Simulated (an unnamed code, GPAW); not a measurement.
# Ba₂MgWO₆ with GLLB-SC from a Python script

These are simulated results from GPAW 26.7.0, not measurements. The cell began as a measured structure and was relaxed with r2SCAN in plane waves (unnamed code). All runs are without spin polarisation.

It is cubic, Fm-3m (No. 225); a = 8.113 Å in the conventional setting, 13.35 Å³ an atom. Ba has 12 O at 2.87 Å; Mg has 6 O at 2.13 Å; W has 6 O at 1.93 Å; O has 1 W at 1.93 Å and 1 Mg at 2.13 Å and 4 Ba at 2.87 Å.

GLLB-SC is a model potential. Its fundamental gap is the Kohn-Sham gap plus a derivative discontinuity, which the script evaluates at the band edges among the listed k points. Its total energy isn't variational and serves nothing here.

run.py reads:

```python
import json
from ase import Atoms
from gpaw import GPAW, PW, FermiDirac

atoms = Atoms(['Ba', 'Ba', 'Mg', 'W', 'O', 'O', 'O', 'O', 'O', 'O'],
              cell=[[0.0, 4.05645605, 4.05645605], [4.05645605, 0.0, 4.05645605], [4.05645605, 4.05645605, 0.0]],
              scaled_positions=[[0.25, 0.25, 0.25], [0.75, 0.75, 0.75], [0.0, 0.0, 0.0], [0.5, 0.5, 0.5], [0.738023254, 0.261976746, 0.261976746], [0.261976746, 0.738023254, 0.261976746], [0.261976746, 0.738023254, 0.738023254], [0.738023254, 0.261976746, 0.738023254], [0.261976746, 0.261976746, 0.738023254], [0.738023254, 0.738023254, 0.261976746]],
              pbc=True)
calc = GPAW(mode=PW(400), xc='GLLBSC', kpts={'size': (4, 4, 4), 'gamma': True},
            occupations=FermiDirac(0.02), maxiter=100, legacy_gpaw=True, txt='gpaw.txt')
atoms.calc = calc
res = {'energy': atoms.get_potential_energy(force_consistent=True)}
res['electrons'] = calc.get_number_of_electrons()
res['k'] = calc.get_ibz_k_points().tolist()
res['levels'] = [calc.get_eigenvalues(kpt=i).tolist() for i in range(len(res['k']))]
points = [[0.0, 0.0, 0.0], [0.5, 0.0, 0.5], [0.625, 0.25, 0.625], [0.375, 0.375, 0.75], [0.5, 0.5, 0.5], [0.5, 0.25, 0.75], [0.0, 0.5, 0.5]]
bands = calc.fixed_density(kpts=points, symmetry='off', nbands=round(res['electrons']) // 2 + 6, convergence={'bands': -2}, txt='bands.txt')
res['points'] = [bands.get_eigenvalues(kpt=i).tolist() for i in range(len(points))]
homo, lumo = bands.get_homo_lumo()
potential = calc.hamiltonian.xc.response.calculate_discontinuity_potential(homo, lumo)
res['discontinuity'] = bands.hamiltonian.xc.response.calculate_discontinuity(potential)
json.dump(res, open('results.json', 'w'))
print('free energy (eV):', round(res['energy'], 5))
```

Command: `python run.py`.

The log gpaw.txt, trimmed of paths, versions and times, then the last line on the terminal. An iter line gives the energy in eV and the logarithms of the changes of orbitals (plane waves alone) and density (c: converged):

```
___ ___ ___ _ _ _
 |   |   |_  | | | |

 | | | | | . | | | |

 |__ |  _|___|_____|  26.7.0
 |___|_|

Input parameters:
  kpts: {gamma: True,
         size: (4, 4, 4)}
  maxiter: 100
  mode: {ecut: 400.0,
         name: pw}
  occupations: {fixmagmom: False,
                name: fermi-dirac,
                width: 0.02}
  xc: GLLBSC

System changes: positions, numbers, cell, pbc, initial_charges, initial_magmoms

Initialize ...

species:
  Ba:
    name:    Barium
    Z:       56.0
    valence: 10
    core:    46
    charge:  0.0  # [|e|]
    compensation charges:
      type: gauss
      rc: 0.37  # [Å]
      lmax: 2
    cutoffs:
      filter: 2.06  # [Å]
      core: 2.33  # [Å]
    projectors
    | kind |    occ | energy [eV] | rcut [Å] |

    |------|--------|-------------|----------|

    |   5s |  2.000 |     -33.195 |    1.164 |

    |   6s |  2.000 |      -4.543 |    1.164 |

    |   5p |  6.000 |     -18.426 |    1.164 |

    |    p |        |       0.000 |    1.164 |

    |    d |        |       0.000 |    1.164 |

    |    d |        |      27.211 |    1.164 |

    Using partial waves for Ba as LCAO basis

  Mg:
    name:    Magnesium
    Z:       12.0
    valence: 10
    core:    2
    charge:  0.0  # [|e|]
    compensation charges:
      type: gauss
      rc: 0.33  # [Å]
      lmax: 2
    cutoffs:
      filter: 1.86  # [Å]
      core: 0.54  # [Å]
    projectors
    | kind |    occ | energy [eV] | rcut [Å] |

    |------|--------|-------------|----------|

    |   2s |  2.000 |     -81.998 |    1.090 |

    |   3s |  2.000 |      -6.877 |    1.090 |

    |   2p |  6.000 |     -48.239 |    1.085 |

    |   3p |  0.000 |      -3.605 |    1.085 |

    |    d |        |       0.000 |    1.037 |

    Using partial waves for Mg as LCAO basis

  W:
    name:    Tungsten
    Z:       74.0
    valence: 14
    core:    60
    charge:  0.0  # [|e|]
    compensation charges:
      type: gauss
      rc: 0.40  # [Å]
      lmax: 2
    cutoffs:
      filter: 2.36  # [Å]
      core: 2.96  # [Å]
    projectors
    | kind |    occ | energy [eV] | rcut [Å] |

    |------|--------|-------------|----------|

    |   5s |  2.000 |     -80.556 |    1.344 |

    |   6s |  2.000 |      -7.659 |    1.344 |

    |   5p |  6.000 |     -44.785 |    1.355 |

    |   6p |  0.000 |      -2.636 |    1.355 |

    |   5d |  4.000 |      -6.179 |    1.228 |

    |    d |        |      21.032 |    1.228 |

    Using partial waves for W as LCAO basis

  O:
    name:    Oxygen
    Z:       8.0
    valence: 6
    core:    2
    charge:  0.0  # [|e|]
    compensation charges:
      type: gauss
      rc: 0.21  # [Å]
      lmax: 2
    cutoffs:
      filter: 1.17  # [Å]
      core: 0.83  # [Å]
    projectors
    | kind |    occ | energy [eV] | rcut [Å] |

    |------|--------|-------------|----------|

    |   2s |  2.000 |     -28.986 |    0.688 |

    |   2p |  4.000 |     -13.358 |    0.598 |

    |    s |        |      -1.774 |    0.688 |

    |    p |        |      13.853 |    0.598 |

    |    d |        |       0.000 |    0.619 |

    Using partial waves for O as LCAO basis

Reference energy: -898665.180127  # eV

Spin-paired calculation

Convergence criteria:
[... 38 lines left out ...]
  (-1  1  0)  (-1  0  0)  ( 0  0 -1)  ( 0 -1  0)  (-1  1  0)  (-1  0  1)
  (-1  0  0)  (-1  1  0)  ( 0 -1  0)  ( 0  0 -1)  (-1  0  1)  (-1  1  0)

64 k-points: 4 x 4 x 4 Monkhorst-Pack grid + [1/8,1/8,1/8]
8 k-points in the irreducible part of the Brillouin zone
       k-points in crystal coordinates                weights
   0:     0.00000000    0.00000000    0.00000000          1/64
   1:     0.25000000    0.25000000    0.00000000          6/64
   2:     0.25000000    0.25000000    0.25000000          8/64
   3:     0.50000000    0.25000000   -0.25000000          6/64
   4:     0.50000000    0.25000000    0.25000000         12/64
   5:     0.50000000    0.50000000    0.00000000          3/64
   6:     0.50000000    0.50000000    0.25000000         24/64
   7:     0.50000000    0.50000000    0.50000000          4/64

Wave functions: Plane wave expansion
  Cutoff energy: 400.000 eV
  Number of coefficients (min, max): 2400, 2452
  Pulay-stress correction: 0.000000 eV/Ang^3 (de/decut=0.000000)
  Using FFTW library
  ScaLapack parameters: grid=1x1, blocksize=None
  Wavefunction extrapolation:
    Improved wavefunction reuse through dual PAW basis

Occupation numbers: Fermi-Dirac:
  width: 0.0200  # eV

Eigensolver
   Davidson(niter=2)

Densities:
  Coarse grid: 27*27*27 grid
  Fine grid: 54*54*54 grid
  Total Charge: 0.000000

Density mixing:
  Method: separate
  Backend: msr1
  Linear mixing parameter: 0.05
  old densities: 10
  Width of damping distribution: 1.1
  Damping of long wavelength oscillations: 20

Hamiltonian:
  XC and Coulomb potentials evaluated on a 54*54*54 grid
  Using the GLLBSC Exchange-Correlation functional
  External potential:
    NoExternalPotential

XC parameters: GLLBSC functional being used consists of
  -----------------------------------------------------------------------
  | Weight | Module     | Description                                   |

  -----------------------------------------------------------------------
  |  1.000 | SCREENING  | GGA_X_PBE_SOL with 2 nearest neighbor stencil |

  |  1.000 | RESPONSE   | eps=0.0500 eV                                 |

  |  1.000 | XC         | GGA_C_PBE_SOL with 2 nearest neighbor stencil |

  -----------------------------------------------------------------------

Total number of cores used: 1

Number of atoms: 10
Number of atomic orbitals: 55
Number of bands in calculation: 52
Number of valence electrons: 80
Bands to converge: occupied

... initialized

Initializing position-dependent things.

Density initialized from atomic densities
Creating initial wave functions:
  52 bands from LCAO basis set
Positions:
   0 Ba     2.028228    2.028228    2.028228    ( 0.0000,  0.0000,  0.0000)
   1 Ba     6.084684    6.084684    6.084684    ( 0.0000,  0.0000,  0.0000)
   2 Mg     0.000000    0.000000    0.000000    ( 0.0000,  0.0000,  0.0000)
   3 W      4.056456    4.056456    4.056456    ( 0.0000,  0.0000,  0.0000)
   4 O      2.125394    4.056456    4.056456    ( 0.0000,  0.0000,  0.0000)
   5 O      4.056456    2.125394    4.056456    ( 0.0000,  0.0000,  0.0000)
   6 O      5.987518    4.056456    4.056456    ( 0.0000,  0.0000,  0.0000)
   7 O      4.056456    5.987518    4.056456    ( 0.0000,  0.0000,  0.0000)
   8 O      4.056456    4.056456    2.125394    ( 0.0000,  0.0000,  0.0000)
   9 O      4.056456    4.056456    5.987518    ( 0.0000,  0.0000,  0.0000)

Unit cell:
           periodic     x           y           z      points  spacing
  1. axis:    yes    0.000000    4.056456    4.056456    27     0.1735
  2. axis:    yes    4.056456    0.000000    4.056456    27     0.1735
  3. axis:    yes    4.056456    4.056456    0.000000    27     0.1735

  Lengths:   5.736695   5.736695   5.736695
  Angles:   60.000000  60.000000  60.000000

Effective grid spacing dv^(1/3) = 0.1893

iter:   1   -90.599234
iter:   2   -87.362143   -0.84  -0.93
iter:   3   -70.153215   -0.23  -0.96
iter:   4   -68.322187   -1.56  -1.18
iter:   5   -66.945186   -2.10  -1.45
iter:   6   -66.090579   -2.77  -1.81
iter:   7   -65.838210   -3.11  -2.21
iter:   8   -65.923755   -4.10  -2.20
iter:   9   -66.086801   -3.72  -2.53
iter:  10   -66.045066   -5.25  -3.37
iter:  11   -66.031997   -5.59  -3.83
iter:  12   -66.047462c  -6.14  -3.75
iter:  13   -66.046717c  -7.03  -4.51c
iter:  14   -66.047676c  -7.49c -4.87c

Converged after 14 iterations.

Energy contributions relative to reference atoms: (reference = -898665.180127)

Kinetic:        +17.948843
Potential:       -2.828982
External:        +0.000000
XC:             -79.776443
Entropy (-ST):   -0.000000
Local:           -1.391094
SIC:             +0.000000
--------------------------
Free energy:    -66.047676
Extrapolated:   -66.047676

GLLBSC response reference energy: 4.77146 eV (from HOMO)

Showing only first 2 kpts
 Kpt  Band  Eigenvalues  Occupancy
  0    38      4.77090    2.00000
  0    39      4.77090    2.00000
  0    40      8.85481    0.00000
  0    41      8.85481    0.00000

  1    38      4.47145    2.00000
  1    39      4.75878    2.00000
  1    40      8.76245    0.00000
  1    41      9.23782    0.00000

Fermi level: 5.44086

Gap: 3.906 eV
Transition (v -> c):
  (s=0, k=0, n=39, [0.00, 0.00, 0.00]) -> (s=0, k=5, n=40, [0.50, 0.50, 0.00])
Direct/indirect transitions are different
Direct gap: 3.972 eV
Transition at: (s=0, k=5, n=39, [0.50, 0.50, 0.00])

free energy (eV): -66.04768
```

The gap in the log is over the mesh alone; results.json adds the listed points. GLLB-SC gives a gap of 5.07 eV (3.906 eV Kohn-Sham over the listed points plus 1.160 eV discontinuity). On the same cell, plane-wave PBE (unnamed code, 6×6×6 k points and the special points) gives a gap of 2.99 eV and r2SCAN a gap of 3.33 eV; on shared hosts these took about 9.4 and 21 core-seconds on the 10-atom cell. Spin-orbit coupling, left out in all these runs, can cut or reorder the gap by tenths of an eV, up to about 1 eV with Pb or Bi.

Spin-orbit coupling is left out, which matters wherever the heavy atoms make up the band edges.
